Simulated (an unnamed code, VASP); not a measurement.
**AlN in VASP and in the unnamed code**

```
CELL_PARAMETERS angstrom
2.98963 0.00000 0.00000
-1.49481 2.58910 0.00000
0.00000 0.00000 4.73106
ATOMIC_POSITIONS crystal
Al 0.33333 0.66667 0.99731
Al 0.66667 0.33333 0.49731
N 0.33333 0.66667 0.38269
N 0.66667 0.33333 0.88269
```

Alike in both runs: functional r2SCAN; k mesh 8 × 8 × 4; occupations gaussian, width 0.05 eV; no spin polarisation.

The unnamed code relaxed the structure, and its values are those at the end. VASP's run is a single point on that final structure, the one shown.

|  | VASP | unnamed code |
| --- | --- | --- |
| version | VASP 6.6.1 | unnamed code |
| potentials or method | VASP PAW PBE potentials, release 64 (Al, N) | scalar-relativistic, plane waves, PAW |
| plane-wave cutoff (eV) | 520 | 500 |
| valence electrons in the cell | 16 | 16 |

The unnamed code gave:

- gap on the k mesh at the Fermi level (eV): 5.93
- least direct gap on the mesh (eV): 6.00

Question: What did VASP give for the same quantities?

Answer: gap on the k mesh at the Fermi level (eV): 5.92; least direct gap on the mesh (eV): 6.05.

Caveats: the PAW data sets were made with another functional, which shifts forces and pressure a little (VASP). r2SCAN opens gaps a little over a GGA but as a rule still falls short of measured ones. A k mesh can miss the band edges.

How long it took:

|  | VASP | unnamed code |
| --- | --- | --- |
| wall time | not given | 16 s |
| run on | 1 core | 2 threads |
| processor | Intel Xeon Platinum 8488C (Sapphire Rapids) | Arm Neoverse N1 |
| launch command | `mpirun -np 1 vasp_std > vasp.out` | `dft run input.yaml --threads 2 --pin off --max-ram 5120MiB --backend cpu --events-out ev --progress --plain --runs-dir out` |

Each run was timed once on a shared host, so it is rough. The unnamed code's time covers its whole relaxation, of 5 steps. The unnamed code was a development build. These times show the scale of the cost.
